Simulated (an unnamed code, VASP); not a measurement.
## InGaP2 (Ga0.51In0.49P, zinc blende alloy lattice matched to GaAs) in two plane-wave programs

Wanted: the spread between two codes on one cell, functional and k mesh. The cell is invented: As first built, before any earlier steps moved the atoms or strained the cell (in the runner's words): 1x2x2 conventional cells of the GaP type (32 atoms: 16 P, 8 Ga, 8 In); Ga/In share their sites, the best of 600 random draws by like-pair counts in two shells; start lattice by linear mixing of the end members' cells; atoms moved at random by 0.02 A. It may not be a known or stable phase. The structure shown is the start of the unnamed-code relaxation below; VASP solves that cell, so the two are compared at the walk's first step.

Calculated with the unnamed code; plane waves, with VASP 6.6.1 beside it; PBEsol, LDA and PBE.

### Step 1. The structure

The cell holds 32 atoms: 16 P, 8 Ga and 8 In. Its edges and angles: a = 5.652 Å, b = 11.303 Å, c = 11.303 Å, α = 90.0°, β = 90.0°, γ = 90.0°. It derives from GaP (GaP type, space group 216), repeated 1×2×2. As first built, before any earlier steps moved the atoms or strained the cell (in the runner's words): 1x2x2 conventional cells of the GaP type (32 atoms: 16 P, 8 Ga, 8 In); Ga/In share their sites, the best of 600 random draws by like-pair counts in two shells; start lattice by linear mixing of the end members' cells; atoms moved at random by 0.02 A.

### Step 2. The unnamed code: relaxation, PBEsol

The unnamed code runs on its default PAW (the set named soft_2) files.

The two programs are compared at the cell with which this relaxation starts, whose forces are those of its first step.

input.yaml

```yaml
crystal:
  lattice:
    - [5.65164, 0.0, 0.0]
    - [0.0, 11.30329, 0.0]
    - [0.0, 0.0, 11.30329]
  atoms:
    - { symbol: P, position: [0.24057, 0.12607, 0.37456] }
    - { symbol: P, position: [0.24468, 0.37623, 0.12491] }
    - { symbol: P, position: [0.76044, 0.12107, 0.12358] }
    - { symbol: P, position: [0.75018, 0.37432, 0.37615] }
    - { symbol: P, position: [0.25315, 0.12585, 0.87512] }
    - { symbol: P, position: [0.24754, 0.37532, 0.62658] }
    - { symbol: P, position: [0.75043, 0.12129, 0.62799] }
    - { symbol: P, position: [0.74825, 0.37656, 0.87412] }
    - { symbol: P, position: [0.25384, 0.62443, 0.37765] }
    - { symbol: P, position: [0.25464, 0.87387, 0.11984] }
    - { symbol: P, position: [0.75124, 0.62326, 0.12675] }
    - { symbol: P, position: [0.75135, 0.87435, 0.37333] }
    - { symbol: P, position: [0.24701, 0.62761, 0.87671] }
    - { symbol: P, position: [0.24925, 0.87558, 0.62664] }
    - { symbol: P, position: [0.74936, 0.62181, 0.62795] }
    - { symbol: P, position: [0.74888, 0.87393, 0.87506] }
    - { symbol: Ga, position: [0.99664, 0.99809, 0.00041] }
    - { symbol: Ga, position: [0.99752, 0.25077, 0.25073] }
    - { symbol: Ga, position: [0.00704, 0.24955, 0.75018] }
    - { symbol: Ga, position: [0.49812, 0.00214, 0.75089] }
    - { symbol: Ga, position: [0.50141, 0.25338, 0.50054] }
    - { symbol: Ga, position: [0.00102, 0.49771, 0.99694] }
    - { symbol: Ga, position: [0.49825, 0.50021, 0.2481] }
    - { symbol: Ga, position: [0.49668, 0.75138, 0.99903] }
    - { symbol: In, position: [0.498, 0.99943, 0.2481] }
    - { symbol: In, position: [0.50313, 0.25257, 0.00188] }
    - { symbol: In, position: [0.00553, 0.99655, 0.50165] }
    - { symbol: In, position: [0.99962, 0.75249, 0.2489] }
    - { symbol: In, position: [0.00298, 0.50321, 0.50115] }
    - { symbol: In, position: [0.00061, 0.74979, 0.75102] }
    - { symbol: In, position: [0.49951, 0.49803, 0.7512] }
    - { symbol: In, position: [0.5061, 0.75081, 0.50202] }
kpoints:
  mp_grid: { grid: [3, 2, 2], shift: [0.0, 0.5, 0.5] }
hamiltonian:
  xc: pbesol
scf:
  occupations: { method: fermi_dirac, width: 0.01 }
output:
  forces: true
  stress: true
relax:
  f_tol: 0.02
  max_steps: 45
  cell: { stress_tol: 0.1 }
```

Started as:

```sh
> dft run input.yaml --threads 8 --pin off --max-ram 15360MiB --backend cpu --events-out ev --progress --plain --runs-dir out
```

Numbers of over 12 decimals in the logs are rounded to 6 here.

The log of the run:

```text
The last accepted step is kept in <dir> (removed where the run ends without a failure and the disk answers)
Engine: dft, x86_64-unknown-linux-gnu
Pseudopotentials: kind: paw
Pseudopotential: P, paw, valence charge 5, recommended cutoff 420 eV (normal), P.paw
Pseudopotential: Ga, paw, valence charge 13, recommended cutoff 420 eV (normal), Ga.paw
Pseudopotential: In, paw, valence charge 13, recommended cutoff 420 eV (normal), In.paw
Functional definition: PBEsol
  exchange = pbesol_x
  correlation = pbesol_c
Crystal: 32 atoms, lattice volume = 722.078 Å³
Basis set: ecut = 420 eV, 14135 PW (Γ), exchange–correlation on 80×160×160 points (8 copies of the dense FFT grid, shifted against one another)
Bands: 176, of which v1, the nominal top of the filled ones, is band 144 counted from 1 (143 counted from 0)
Symmetry: 1 space group operations
Space group: P1 (ITA 1), of the structure as read, at distance tolerance 9.0e-5 Å
k-points: 6 of 12 (time reversal used)
Non-local potential: P, projectors of the file, l = 0: 2, l = 1: 2, l = 2: 2
Non-local potential: Ga, projectors of the file, l = 0: 2, l = 1: 2, l = 2: 3, l = 3: 1
Non-local potential: In, projectors of the file, l = 0: 2, l = 1: 2, l = 2: 2, l = 3: 2
PAW form: soft (Blöchl's): semilocal exchange-correlation on the pseudo side does not see the compensation charge
PAW frozen core: P, regenerated for the run's functional, and the local potential with it (the file was generated under x = pbe(κ = 0.804, μ = 0.219515), c = pbe(β = 0.066725))
PAW frozen core: Ga, regenerated for the run's functional, and the local potential with it (the file was generated under x = pbe(κ = 0.804, μ = 0.219515), c = pbe(β = 0.066725))
PAW frozen core: In, regenerated for the run's functional, and the local potential with it (the file was generated under x = pbe(κ = 0.804, μ = 0.219515), c = pbe(β = 0.066725))
PAW one-centre angular grid: P, 110 points (default); XC on 64 Gauss nodes
PAW one-centre angular grid: Ga, 590 points (default); XC on 64 Gauss nodes
PAW one-centre angular grid: In, 590 points (default); XC on 64 Gauss nodes
Initial density: superposition of atomic densities (neutral atoms: chi_scale 0, normalization atom), corrected by the library's trained network
Initial wavefunctions: pseudopotential atomic-orbital guess
Functional: x = pbesol(κ = 0.804, μ = 0.123457), c = pbesol(β = 0.046)
SCF iter   1: F=—  HF=-85997.204157 eV  |F-HF|=—  |Δ(HF+E_count)|=         —  Δρ=5.11e-3  dr2=2.86e-1  ethr=1.77e-3  ⟨swp⟩=8.0  Hψ=4869  notcnv=0  defer=29
preconditioner: auto → Resta (q_TF=auto, 2.341 Å⁻¹)  ε∞=4.0  [insulator: Δε(μ)=1.545 eV  Ē_g=13.513 eV  σ=0.010 eV  W_gap=1.00  n_scr=156 (ndim 8)  ℏωp=23.5 eV  f_vac=0.016  D(μ)=0.00/eV (n_scr^D=0)  ε∞_Penn≈4.0]
SCF iter   2: F=—  HF=-85997.110215 eV  |F-HF|=—  |Δ(HF+E_count)|=   9.39e-2  Δρ=2.17e-3  dr2=5.59e-2  ethr=9.94e-5  ⟨swp⟩=2.3  Hψ=1479  notcnv=0  defer=149
SCF iter   3: F=—  HF=-85997.097867 eV  |F-HF|=—  |Δ(HF+E_count)|=   1.23e-2  Δρ=4.79e-4  dr2=2.52e-3  ethr=1.94e-5  ⟨swp⟩=3.3  Hψ=1376  notcnv=0  defer=149
SCF iter   4: F=—  HF=-85997.099002 eV  |F-HF|=—  |Δ(HF+E_count)|=   1.14e-3  Δρ=1.88e-4  dr2=4.59e-4  ethr=8.76e-7  ⟨swp⟩=2.0  Hψ=1811  notcnv=0  defer=149
SCF iter   5: F=—  HF=-85997.098935 eV  |F-HF|=—  |Δ(HF+E_count)|=   6.70e-5  Δρ=7.34e-5  dr2=4.90e-5  ethr=1.59e-7  ⟨swp⟩=2.0  Hψ=1771  notcnv=0  defer=149
SCF iter   6: F=—  HF=-85997.098463 eV  |F-HF|=—  |Δ(HF+E_count)|=   4.72e-4  Δρ=2.20e-5  dr2=4.83e-6  ethr=1.70e-8  ⟨swp⟩=2.0  Hψ=1821  notcnv=0  defer=149
SCF iter   7: F=—  HF=-85997.098467 eV  |F-HF|=—  |Δ(HF+E_count)|=   3.81e-6  Δρ=7.95e-6  dr2=4.63e-7  ethr=1.68e-9  ⟨swp⟩=2.0  Hψ=1771  notcnv=0  defer=149
SCF iter   8: F=-85997.098468 eV  HF=-85997.098468 eV  |F-HF|=3.00e-9  |Δ(HF+E_count)|=   2.63e-7  Δρ=1.88e-6  dr2=5.19e-8  ethr=3.47e-11  ⟨swp⟩=5.0  Hψ=3877  notcnv=0
SCF 1 converged in 8 iterations: F = -85997.098468 eV  dr2 = 5.19e-8
  greatest PAW one-centre occupation: 0.995 electrons in one spin orbital (limit 2), on the Ga atom at site 20 (counted from 0), in its partial waves of l = 2
relax step   1: F+E_penalty+E_count = -85997.09846751 eV  Δ(F+E_penalty+E_count) = +0.000e0 eV  max|allowed force component| = 1.948e0 eV/Å  Δτ_max = 0.0000 Å  P = +1.306 GPa  Ω = 722.078 Å³  (8 SCF iters, dr2 threshold 1.00e-7 eV, accepted)
[...]
relax step   2: F+E_penalty+E_count = -85998.75153981 eV  Δ(F+E_penalty+E_count) = -1.653e0 eV  max|allowed force component| = 2.443e-1 eV/Å  Δτ_max = 0.1955 Å  P = -0.954 GPa  Ω = 733.489 Å³  energy of the carried Pulay correction = -2.725e-3 eV  (7 SCF iters, dr2 threshold 3.20e-6 eV, accepted)
[...]
relax step   3: F+E_penalty+E_count = -85998.81452905 eV  Δ(F+E_penalty+E_count) = -6.299e-2 eV  max|allowed force component| = 2.102e-2 eV/Å  Δτ_max = 0.0317 Å  P = -0.059 GPa  Ω = 724.322 Å³  energy of the carried Pulay correction = -5.393e-4 eV  (5 SCF iters, dr2 threshold 3.20e-6 eV, accepted)
[...]
relax step   4: F+E_penalty+E_count = -85998.81569176 eV  Δ(F+E_penalty+E_count) = -1.163e-3 eV  max|allowed force component| = 4.194e-3 eV/Å  Δτ_max = 0.0046 Å  P = +0.005 GPa  Ω = 723.684 Å³  energy of the carried Pulay correction = -3.861e-4 eV  (6 SCF iters, dr2 threshold 4.09e-8 eV, accepted)
[...]
relax step   5: F+E_penalty+E_count = -85998.81601376 eV  Δ(F+E_penalty+E_count) = -3.220e-4 eV  max|allowed force component| = 4.195e-3 eV/Å  Δτ_max = 0.0000 Å  P = +0.005 GPa  Ω = 723.684 Å³  stress off target by 1.49e-2 GPa  SCF on the basis re-selected at this cell (its energy is not comparable with the rows above)  (4 SCF iters)
basis re-selected at this cell: Δ(F+E_penalty+E_count) = -3.220e-4 eV, ΔP = -0.000 GPa vs the last step (what re-selecting the basis moved, of the pressure what is left beyond the Pulay correction that the steps carried, after the strain that the cell walked since its last selection, with what the two solves' SCF thresholds leave and, on support functions, any second-order correction that the steps lacked; it is no m [...]
SCF converged after 4 iterations
Free energy (F): -85998.816014 eV
Harris-Foulkes:  -85998.816014 eV  (|F-HF|=0.00e0)
Internal energy: -85998.816014 eV  (E = F + TS)
E sigma→0 (E₀):  -85998.816014 eV
Fermi energy:    7.768256 eV
--- Per-component energies (eV) ---
  E_band       = -902.061858
  E_kinetic    = 3996.833426
  E_local      = -28996.983566  (includes V_loc(G=0)·N_el)
  E_nonlocal   = 6904.154897
  E_hartree    = 12637.910250
  E_xc         = -3229.678777
  E_vxc        = -2232.712265  (∫ρ·V_xc dr)
  E_paw        = -57143.566068  (= ΣΔE_a)
  E_vpaw       = -5849.172079  (= ΣTr[D̂ρ^β])
  E_aug_tail   = -0.000634  (compensation charges beyond the density's cutoff)
  E_ewald      = -20177.014121
  E_core_change = 9.528580  (= ΣΔE_core)
  E_smearing   = -0.000000  (= −TS)
  E_closure    = -0.000000  (closes the sum)
  Σ components = -85998.816014   (vs F -85998.816014, Δ=0.00e0)
--- Forces (eV/Å), atoms counted from 1 ---
  atom   1  P     -0.00109365     0.00125640    -0.00158559
  atom   2  P      0.00073075    -0.00061600    -0.00017356
  atom   3  P      0.00063215    -0.00030932     0.00045691
  atom   4  P      0.00081898    -0.00266383     0.00017319
  atom   5  P      0.00023897    -0.00062155    -0.00035348
  atom   6  P     -0.00026738    -0.00249162     0.00089362
  atom   7  P      0.00058167     0.00176120     0.00069321
  atom   8  P      0.00129533    -0.00004730    -0.00042977
  atom   9  P      0.00074648    -0.00295933    -0.00367061
  atom  10  P     -0.00078985     0.00137159    -0.00217817
  atom  11  P      0.00118981    -0.00024689    -0.00090313
  atom  12  P     -0.00214155     0.00119469    -0.00038363
  atom  13  P     -0.00170099    -0.00022416     0.00265966
  atom  14  P      0.00156583     0.00390735     0.00212421
  atom  15  P     -0.00145547    -0.00081103     0.00060366
  atom  16  P      0.00062088     0.00072568     0.00240704
  atom  17  Ga     0.00017743    -0.00145281     0.00052607
  atom  18  Ga    -0.00016753     0.00113344     0.00099382
  atom  19  Ga    -0.00000140     0.00215450    -0.00176800
  atom  20  Ga    -0.00003016    -0.00419505    -0.00273942
  atom  21  Ga     0.00001791     0.00045192    -0.00001697
  atom  22  Ga    -0.00043244     0.00251678    -0.00021226
  atom  23  Ga     0.00019883     0.00200271     0.00297489
  atom  24  Ga     0.00095623    -0.00164746    -0.00155694
  atom  25  In     0.00145740    -0.00185408     0.00189002
  atom  26  In    -0.00098349     0.00012255    -0.00093351
  atom  27  In    -0.00056110    -0.00025606     0.00082870
  atom  28  In     0.00023411    -0.00059009     0.00044819
  atom  29  In    -0.00173186     0.00112748     0.00071623
  atom  30  In     0.00001426     0.00051051    -0.00063907
  atom  31  In     0.00049956     0.00180345    -0.00074438
  atom  32  In    -0.00062089    -0.00105324    -0.00010063
  max |Σ_I F_I| component: 1.18e-6 eV/Å
--- Stress (GPa, compression-positive) ---
        0.002427      -0.000358      -0.002179
       -0.000358       0.005846       0.008687
       -0.002179       0.008687       0.006055
  P = ⅓ Tr σ = 0.0048 GPa (0.048 kbar)
--- Relaxed structure (4 steps of the walk, 4 accepted, 1 SCFs on fresh bases) ---
  F+E_penalty+E_count = -85998.81601376 eV   max|allowed force component| = 4.195e-3 eV/Å   (the final SCF, on the basis selected at the relaxed cell)
  cell:  # Å, volume = 723.6838 Å³
    - [5.656236, 1.1065668574835802e-5, 0.00013192]
    - [2.2131356729242444e-5, 11.311265, 0.012409]
    - [0.00026384, 0.012409, 11.311251]
  atoms:
    - { symbol: P, position: [0.250248, 0.139561, 0.373936] }
    - { symbol: P, position: [0.236696, 0.379808, 0.130202] }
    - { symbol: P, position: [0.784064, 0.126375, 0.123848] }
    - { symbol: P, position: [0.731734, 0.366512, 0.366694] }
    - { symbol: P, position: [0.236771, 0.120078, 0.870472] }
    - { symbol: P, position: [0.250189, 0.360293, 0.626701] }
    - { symbol: P, position: [0.731772, 0.133355, 0.633869] }
    - { symbol: P, position: [0.784039, 0.373458, 0.876748] }
    - { symbol: P, position: [0.265168, 0.616387, 0.366732] }
    - { symbol: P, position: [0.250146, 0.876320, 0.110701] }
    - { symbol: P, position: [0.731734, 0.616339, 0.116814] }
    - { symbol: P, position: [0.758009, 0.876697, 0.373523] }
    - { symbol: P, position: [0.250289, 0.623513, 0.889914] }
    - { symbol: P, position: [0.265063, 0.883501, 0.633939] }
    - { symbol: P, position: [0.758053, 0.623155, 0.627021] }
    - { symbol: P, position: [0.731720, 0.883515, 0.883725] }
    - { symbol: Ga, position: [1.000164, 1.000195, -0.00376139] }
    - { symbol: Ga, position: [1.000179, 0.253947, 0.250046] }
    - { symbol: Ga, position: [0.000185213, 0.245833, 0.750596] }
    - { symbol: Ga, position: [0.498651, 0.00512441, 0.755467] }
    - { symbol: Ga, position: [0.498472, 0.249947, 0.500310] }
    - { symbol: Ga, position: [0.000219527, 0.499622, 1.004324] }
    - { symbol: Ga, position: [0.498656, 0.494804, 0.245122] }
    - { symbol: Ga, position: [0.498373, 0.749965, 1.000317] }
    - { symbol: In, position: [0.500177, 1.004714, 0.245518] }
    - { symbol: In, position: [0.501257, 0.249953, 0.00035217] }
    - { symbol: In, position: [0.000111425, 1.008909, 0.505258] }
    - { symbol: In, position: [1.000004, 0.744930, 0.241289] }
    - { symbol: In, position: [0.000161799, 0.490897, 0.495294] }
    - { symbol: In, position: [2.681038868991521e-5, 0.754839, 0.759339] }
    - { symbol: In, position: [0.500270, 0.495136, 0.755036] }
    - { symbol: In, position: [0.500369, 0.749978, 0.500333] }
```

The job ended after 36 s (8 threads of Intel Xeon 6975P-C (Granite Rapids), shared host; peak memory 3.5 GiB).

In the SCF lines HF is the Harris–Foulkes energy and dr2 the Hartree energy of the density residual, in eV; the loop may stop once dr2 is under the threshold and the program's other checks hold. Hψ counts applications of the Hamiltonian.

[end of part 1 of 3]

[Lines on the potential files, build, host, timing and source positions are cut from VASP's logs without a mark.]

[Logs are printed without paths, hosts, clocks, repeated set-up lines and the standing remarks that a program may print on its own settings, such as how far it seeks lower states.]

[Hosts, paths, dates, database ids (printed as entryN), source tags and the programs' standing remarks are cut or masked in the printed files.]

[VASP runs that did not converge can be left out without a line of their own.]
